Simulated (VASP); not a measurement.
# ScAs (Fm-3m) in VASP: further runs

Runs on ScAs. Level: PBE. Tasks: single point.

Everything below comes from runs of VASP 6.6.1. Logs are shortened: lines on timing, memory, paths and dates and some standing lists are left out, and cuts for length are marked.

### 1 The structure

It takes space group Fm-3m (No. 225, cubic). Conventional cell: a = 5.462 Å, b = 5.462 Å, c = 5.462 Å, α = 90.00°, β = 90.00°, γ = 90.00°. Around As (site symmetry m-3m) lie 6 Sc at 2.73 Å. Sc (site symmetry m-3m) is surrounded by 6 As at 2.73 Å.

### 2 Single point, PBE

The input, INCAR:

```
PREC = Accurate ; ENCUT = 520
EDIFF = 1E-7 ; ISMEAR = -1
SIGMA = 0.1 ; LREAL = False
LASPH = True ; NELM = 60
ALGO = Normal ; ISIF = 2
LWAVE = False ; LCHARG = False
GGA = PE ; NBANDS = 15
```

The input, KPOINTS:

```
Automatic mesh
0
Gamma
  6 6 6
```

The input, POSCAR:

```
ScAs
1.0
    0.0000000000      2.7310280000      2.7310280000
    2.7310280000      0.0000000000      2.7310280000
    2.7310280000      2.7310280000      0.0000000000
As Sc
1 1
Direct
    0.5000000000      0.5000000000      0.5000000000
    0.0000000000      0.0000000000      0.0000000000
```

Potentials or basis: VASP PAW PBE potentials, release 64 (As, Sc_sv).

The run is started by

```bash
> cat potpaw_PBE.64/As/POTCAR potpaw_PBE.64/Sc_sv/POTCAR > POTCAR
> mpirun -np 1 vasp_std > vasp.out
```

OUTCAR:

```text
PREC = Accurate
   ENCUT = 520
   EDIFF = 1E-7
   ISMEAR = -1
   LREAL = False
   LASPH = True
   NELM = 60
   ISIF = 2
   GGA = PE

 ion  position               nearest neighbor table
   1  0.500  0.500  0.500-   2 2.73   2 2.73   2 2.73   2 2.73   2 2.73   2 2.73
   2  0.000  0.000  0.000-   1 2.73   1 2.73   1 2.73   1 2.73   1 2.73   1 2.73

  LATTYP: Found a face centered cubic cell.
 ALAT       =     5.4620560000

  Lattice vectors:

 A1 = (   0.0000000000,   2.7310280000,   2.7310280000)
 A2 = (   2.7310280000,   0.0000000000,   2.7310280000)
 A3 = (   2.7310280000,   2.7310280000,   0.0000000000)

Analysis of symmetry for initial positions (statically):
=====================================================================
 Subroutine PRICEL returns:
 Original cell was already a primitive cell.

 Routine SETGRP: Setting up the symmetry group for a
 face centered cubic supercell.

 Subroutine GETGRP returns: Found 48 space group operations
 (whereof 48 operations were pure point group operations)
 out of a pool of 48 trial point group operations.

The static configuration has the point symmetry O_h .

Analysis of symmetry for dynamics (positions and initial velocities):
=====================================================================
 Subroutine PRICEL returns:
 Original cell was already a primitive cell.

 Routine SETGRP: Setting up the symmetry group for a
 face centered cubic supercell.

 Subroutine GETGRP returns: Found 48 space group operations
 (whereof 48 operations were pure point group operations)
 out of a pool of 48 trial point group operations.

The dynamic configuration has the point symmetry O_h .

 Subroutine INISYM returns: Found 48 space group operations
 (whereof 48 operations are pure point group operations),
 and found     1 'primitive' translations

----------------------------------------------------------------------------------------

                                     Primitive cell

  volume of cell :      40.7388

  direct lattice vectors                    reciprocal lattice vectors
     0.000000000  2.731028000  2.731028000    -0.183081243  0.183081243  0.183081243
     2.731028000  0.000000000  2.731028000     0.183081243 -0.183081243  0.183081243
     2.731028000  2.731028000  0.000000000     0.183081243  0.183081243 -0.183081243

  length of vectors
     3.862256837  3.862256837  3.862256837     0.317106014  0.317106014  0.317106014

  position of ions in fractional coordinates (direct lattice)
     0.500000000  0.500000000  0.500000000
     0.000000000  0.000000000  0.000000000

  ion indices of the primitive-cell ions
   primitive index   ion index
                 1           1
                 2           2

----------------------------------------------------------------------------------------

 KPOINTS: Automatic mesh

Automatic generation of k-mesh.
 Grid dimensions read from file:
 generate k-points for:    6    6    6

 Generating k-lattice:

  Cartesian coordinates                     Fractional coordinates (reciprocal lattice)
    -0.030513540  0.030513540  0.030513540     0.166666667  0.000000000  0.000000000
     0.030513540 -0.030513540  0.030513540     0.000000000  0.166666667  0.000000000
     0.030513540  0.030513540 -0.030513540     0.000000000  0.000000000  0.166666667

  Length of vectors
     0.052851002  0.052851002  0.052851002

  Shift w.r.t. Gamma in fractional coordinates (k-lattice)
     0.000000000  0.000000000  0.000000000

 Subroutine IBZKPT returns following result:
 ===========================================

 Found     16 irreducible k-points:

 Following reciprocal coordinates:
            Coordinates               Weight
  0.000000  0.000000  0.000000      1.000000
  0.166667  0.000000  0.000000      8.000000
  0.333333  0.000000  0.000000      8.000000
  0.500000  0.000000  0.000000      4.000000
  0.166667  0.166667  0.000000      6.000000
  0.333333  0.166667  0.000000     24.000000
[... 8 lines left out ...]
 -0.333333  0.333333  0.166667     24.000000
 -0.333333  0.500000  0.166667     12.000000
   k-points           NKPTS =     16   k-points in BZ     NKDIM =     16   number of bands    NBANDS=     15
   number of dos      NEDOS =    301   number of ions     NIONS =      2
   total plane-waves  NPLWV =  27000
   dimension x,y,z NGX =    30 NGY =   30 NGZ =   30
   dimension x,y,z NGXF=    60 NGYF=   60 NGZF=   60
   ions per type =               1   1
   NGX,Y,Z   is equivalent  to a cutoff of  12.91, 12.91, 12.91 a.u.
   NGXF,Y,Z  is equivalent  to a cutoff of  25.83, 25.83, 25.83 a.u.
 SYSTEM =  unknown system
   PREC   = accura    normal or accurate (medium, high low for compatibility)
   ISTART =      0    job   : 0-new  1-cont  2-samecut
   ICHARG =      2    charge: 1-file 2-atom 10-const
   ISPIN  =      1    spin polarized calculation?
   LNONCOLLINEAR =      F non collinear calculations
   LSORBIT =      F    spin-orbit coupling
   LASPH  =      T    aspherical Exc in radial PAW
   ENCUT  =  520.0 eV  38.22 Ry    6.18 a.u.   7.18  7.18  7.18*2*pi/ulx,y,z
   NELM   =     60;   NELMIN=  2; NELMDL= -5     # of ELM steps
   EDIFF  = 0.1E-06   stopping-criterion for ELM
   LREAL  =      F    real-space projection
   EDIFFG = 0.1E-05   stopping-criterion for IOM
   NSW    =      0    number of steps for IOM
   IBRION =     -1    ionic relax: 0-MD 1-quasi-New 2-CG
   NFREE  =      0    steps in history (QN), initial steepest desc. (CG)
   ISIF   =      2    stress and relaxation
   ISYM   =      2    0-nonsym 1-usesym 2-fastsym
   POTIM  = 0.5000    time-step for ionic-motion
   TEBEG  =    0.0;   TEEND  =   0.0 temperature during run
   PSTRESS=    0.0 pullay stress
   NELECT =      16.0000    total number of electrons
   NUPDOWN=      -1.0000    fix difference up-down
   EMIN   =  10.00;   EMAX   =-10.00  energy-range for DOS
   EFERMI =   0.00;   METHOD = LEGACY
   ISMEAR =    -1;   SIGMA  =   0.10  broadening in eV -4-tet -1-fermi 0-gaus
   EFERMI_NEDOS =   21; number of points for ismear=-14 and -15
   IALGO  =     38    algorithm
   IMIX   =      4    mixing-type and parameters
     AMIX     =   0.40;   BMIX     =  1.00
     AMIX_MAG =   1.60;   BMIX_MAG =  1.00
  volume/ion in A,a.u.               =      20.37       137.46
  Fermi-wavevector in a.u.,A,eV,Ry     =   1.198888  2.265570 19.556100  1.437333
  Thomas-Fermi vector in A             =   2.334765
   LORBIT       =      0    0 simple, 1 ext, 2 COOP (PROOUT), +10 PAW based schemes
   GGA     = PE    functional components
   LHFCALC =     F    Hartree Fock is set to
   AEXX    =    0.0000 exact exchange contribution
   IVDW    =     0    specifies the selected vdW correction
   LEPSILON=     F    determine dielectric tensor
   LRPA    =     F    only Hartree local field effects (RPA)
 non-spin polarized calculation
  energy-cutoff  :      520.00
  volume of cell :       40.74
 maximum number of plane-waves:      1113
 NGX is ok and might be reduce to    30
   NGX = 15   NGY = 15   NGZ = 15

 number of electron      15.9999996 magnetization

 Free energy of the ion-electron system (eV)
  ---------------------------------------------------
  ext. energy  EPLUGINS =         0.00000000
  ---------------------------------------------------
  free energy    TOTEN  =       -13.66707292 eV

  energy without entropy =      -13.65437271  energy(sigma->0) =      -13.66072282

 E-fermi :   4.7577     XC(G=0): -10.4021

 val. band max:        4.7124575283   @ k =   0.3333   0.3333   0.0000
 cond. band min:       5.4694343347   @ k =   0.1667   0.1667   0.0000
 fundamental gap:      0.7569768064
 Fermi energy:         4.7576604284

 k-point     1 :       0.0000    0.0000    0.0000
  band No.  band energies     occupation
      1     -44.6233      2.00000
      2     -23.2256      2.00000
      3     -23.2256      2.00000
      4     -23.2256      2.00000
      5      -6.7123      2.00000
      6       5.8771      0.00003
      7       5.8771      0.00003
      8       5.8771      0.00003
      9       5.9353      0.00002
     10       5.9353      0.00002
     11       5.9353      0.00002
     12       6.3612      0.00000
     13       6.3612      0.00000
     14       9.9375      0.00000
     15      13.9795      0.00000

 k-point     2 :       0.1667    0.0000    0.0000
  band No.  band energies     occupation
      1     -44.6214      2.00000
      2     -23.2498      2.00000
      3     -23.2275      2.00000
      4     -23.2275      2.00000
      5      -6.3861      2.00000
      6       3.5882      1.99998
      7       4.4131      1.93822
      8       4.4131      1.93822
      9       6.2907      0.00000
     10       6.2908      0.00000
     11       6.6516      0.00000
     12       8.1064      0.00000
     13       8.1064      0.00000
     14      11.3267      0.00000
     15      13.7334      0.00000

 k-point     3 :       0.3333    0.0000    0.0000
  band No.  band energies     occupation
      1     -44.6177      2.00000
      2     -23.2976      2.00000
      3     -23.2313      2.00000
      4     -23.2312      2.00000
      5      -5.5782      2.00000
      6       1.1812      2.00000
      7       3.3557      2.00000
      8       3.3557      2.00000
      9       6.9904      0.00000
     10       6.9904      0.00000
     11       7.1613      0.00000
     12       9.9976      0.00000
     13       9.9976      0.00000
     14      10.4494      0.00000
     15      13.5848      0.00000
[... 199 lines left out ...]
 k-point    15 :      -0.3333    0.3333    0.1667
  band No.  band energies     occupation
      1     -44.6138      2.00000
      2     -23.2959      2.00000
      3     -23.2693      2.00000
      4     -23.2479      2.00000
      5      -4.9760      2.00000
      6       1.1410      2.00000
      7       2.1533      2.00000
      8       2.9579      2.00000
      9       7.0699      0.00000
     10       7.1160      0.00000
     11       7.7891      0.00000
     12       8.5798      0.00000
     13       8.6140      0.00000
     14      12.2794      0.00000
     15      13.3808      0.00000

 k-point    16 :      -0.3333    0.5000    0.1667
  band No.  band energies     occupation
      1     -44.6132      2.00000
      2     -23.2932      2.00000
      3     -23.2695      2.00000
      4     -23.2587      2.00000
      5      -5.0110      2.00000
      6       1.5254      2.00000
      7       2.4851      2.00000
      8       2.7942      2.00000
      9       6.3128      0.00000
     10       7.6263      0.00000
     11       7.6450      0.00000
     12       7.8672      0.00000
     13       8.2901      0.00000
     14      11.6978      0.00000
     15      13.7967      0.00000

------------------------ aborting loop because EDIFF is reached ----------------------------------------

  FORCE on cell =-STRESS in cart. coord.  units (eV):
  Direction    XX          YY          ZZ          XY          YZ          ZX
  --------------------------------------------------------------------------------------
  -------------------------------------------------------------------------------------
  Total        0.3300636      0.3300636      0.3300636      0.0000000      0.0000000     -0.0000000
  in kB       12.9807486     12.9807486     12.9807486      0.0000000      0.0000000     -0.0000000
  external PRESSURE =      12.9807486 kB  Pullay stress =       0.0000000 kB

 VOLUME and BASIS-vectors are now :
 -----------------------------------------------------------------------------
  energy-cutoff  :      520.00
  volume of cell :       40.74
      direct lattice vectors                 reciprocal lattice vectors
     0.000000000  2.731028000  2.731028000    -0.183081243  0.183081243  0.183081243
     2.731028000  0.000000000  2.731028000     0.183081243 -0.183081243  0.183081243
     2.731028000  2.731028000  0.000000000     0.183081243  0.183081243 -0.183081243

 POSITION                                       TOTAL-FORCE (eV/Angst)
 -----------------------------------------------------------------------------------
      2.73103      2.73103      2.73103         0.000000      0.000000      0.000000
      0.00000      0.00000      0.00000         0.000000      0.000000      0.000000
 -----------------------------------------------------------------------------------
    total drift:                               -0.000000      0.000000      0.000000

  FREE ENERGIE OF THE ION-ELECTRON SYSTEM (eV)
  ---------------------------------------------------
  free  energy   TOTEN  =       -13.6670729248 eV

  energy  without entropy=      -13.6543727118  energy(sigma->0) =      -13.66072282
```

Wall time 6.4 s (1 thread of Intel Xeon 6975P-C (Granite Rapids), shared host); peak memory 0.17 GiB.

Results:

| Property | Result |
| --- | --- |
| Free energy | -13.6671 eV |
| Pressure | 1.3 GPa |
| Band gap on the k mesh | none (metal or under the smearing width) |

### 3 Single point, PBE

The input, INCAR:

```
PREC = Accurate
ENCUT = 520
EDIFF = 1E-6
ISMEAR = -1
SIGMA = 0.1
LREAL = False
LASPH = True
NELM = 100
ALGO = Normal
ISIF = 2
LWAVE = False
LCHARG = False
GGA = PE
NBANDS = 15
```

The input, KPOINTS:

```
regular mesh
0
Gamma
  6 6 6
```

POSCAR is that of step 2.

Potentials or basis: VASP PAW PBE potentials, release 64 (As, Sc_sv).

The run is started by

```bash
> cat potpaw_PBE.64/As/POTCAR potpaw_PBE.64/Sc_sv/POTCAR > POTCAR
> mpirun -np 1 vasp_std > vasp.out
```

OUTCAR:

```text
PREC = Accurate
   ENCUT = 520
   EDIFF = 1E-6
   ISMEAR = -1
   LREAL = False
   LASPH = True
   NELM = 100
   ISIF = 2
   GGA = PE

 ion  position               nearest neighbor table
   1  0.500  0.500  0.500-   2 2.73   2 2.73   2 2.73   2 2.73   2 2.73   2 2.73
   2  0.000  0.000  0.000-   1 2.73   1 2.73   1 2.73   1 2.73   1 2.73   1 2.73

  LATTYP: Found a face centered cubic cell.
 ALAT       =     5.4620560000

  Lattice vectors:

[... 464 lines left out ...]

------------------------ aborting loop because EDIFF is reached ----------------------------------------

  FORCE on cell =-STRESS in cart. coord.  units (eV):
  Direction    XX          YY          ZZ          XY          YZ          ZX
  --------------------------------------------------------------------------------------
  -------------------------------------------------------------------------------------
  Total        0.3298190      0.3298190      0.3298190      0.0000000      0.0000000     -0.0000000
  in kB       12.9711311     12.9711311     12.9711311      0.0000000      0.0000000     -0.0000000
  external PRESSURE =      12.9711311 kB  Pullay stress =       0.0000000 kB

 VOLUME and BASIS-vectors are now :
 -----------------------------------------------------------------------------
  energy-cutoff  :      520.00
  volume of cell :       40.74
      direct lattice vectors                 reciprocal lattice vectors
     0.000000000  2.731028000  2.731028000    -0.183081243  0.183081243  0.183081243
     2.731028000  0.000000000  2.731028000     0.183081243 -0.183081243  0.183081243
     2.731028000  2.731028000  0.000000000     0.183081243  0.183081243 -0.183081243

 POSITION                                       TOTAL-FORCE (eV/Angst)
 -----------------------------------------------------------------------------------
      2.73103      2.73103      2.73103        -0.000000     -0.000000     -0.000000
      0.00000      0.00000      0.00000         0.000000      0.000000      0.000000
 -----------------------------------------------------------------------------------
    total drift:                               -0.000000      0.000000      0.000000

  FREE ENERGIE OF THE ION-ELECTRON SYSTEM (eV)
  ---------------------------------------------------
  free  energy   TOTEN  =       -13.6670729049 eV

  energy  without entropy=      -13.6543726918  energy(sigma->0) =      -13.66072280
```

stdout:

```text
POSCAR found type information on POSCAR AsSc
 POSCAR found :  2 types and       2 ions
 scaLAPACK will be used
 LDA part: xc-table for (Slater+PW92), standard interpolation
 POSCAR, INCAR and KPOINTS ok, starting setup
 FFT: planning ... GRIDC
 FFT: planning ... GRID_SOFT
 FFT: planning ... GRID
 WAVECAR not read
 entering main loop
```

It took 6.4 s on 1 thread of Intel Xeon 6975P-C (Granite Rapids), shared host; peak memory 0.16 GiB.

What came out:

```
Free energy            : -13.6671 eV
Pressure               : 1.3 GPa
Band gap on the k mesh : none (metal or under the smearing width)
```

Levels at points of the mesh, in eV from the Fermi level:
| k point | band 6 | band 7 | band 8 | band 9 | band 10 | band 11 |
| --- | --- | --- | --- | --- | --- | --- |
| (0.00, 0.00, 0.00) | 1.12 | 1.12 | 1.12 | 1.18 | 1.18 | 1.18 |
| (0.50, 0.00, 0.00) | -4.68 | -1.77 | -1.77 | 2.69 | 2.69 | 3.13 |
| (0.50, 0.50, 0.00) | -3.53 | -0.76 | -0.76 | -0.37 | 2.26 | 3.11 |
